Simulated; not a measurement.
Crystal: BiClO.

```
Bi Cl O
1.0
     3.88551    0.00000    0.00000
     0.00000    3.88551    0.00000
     0.00000    0.00000    7.34890
Bi Cl O
2 2 2
Direct
  0.00000 0.50000 0.67096
  0.50000 0.00000 0.32904
  0.50000 0.00000 0.85280
  0.00000 0.50000 0.14720
  0.50000 0.50000 0.50000
  0.00000 0.00000 0.50000
```

Program: an electronic-structure code. Alike in all runs: task band structure; potentials or basis built-in PAW; no spin polarisation; cell as given; k mesh 7 × 7 × 4; smearing fermi-dirac 0.05 eV.

Q: Order these runs on this cell by their pressure, lowest first.
A. level r2SCAN; cutoff (eV) 500
B. level LDA; cutoff (eV) 420
C. level PBEsol; cutoff (eV) 420
D. level PBE; cutoff (eV) 420

A: B (-3.1 GPa), C (-0.2 GPa), A (1.3 GPa), D (4.2 GPa).

Caveats: the PAW data sets come from PBE, with cores solved anew for the run's functional, which leaves a small shift of forces and pressure (some runs).

Wall-clock times with 6 atoms in the input: PBE band structure, 11 s; PBEsol band structure, 13 s; LDA band structure, 17 s; r2SCAN band structure, 24 s. They ran on 2 threads of Arm Neoverse V2. This isn't a like-for-like benchmark. The hosts were shared, and the program was a development build.
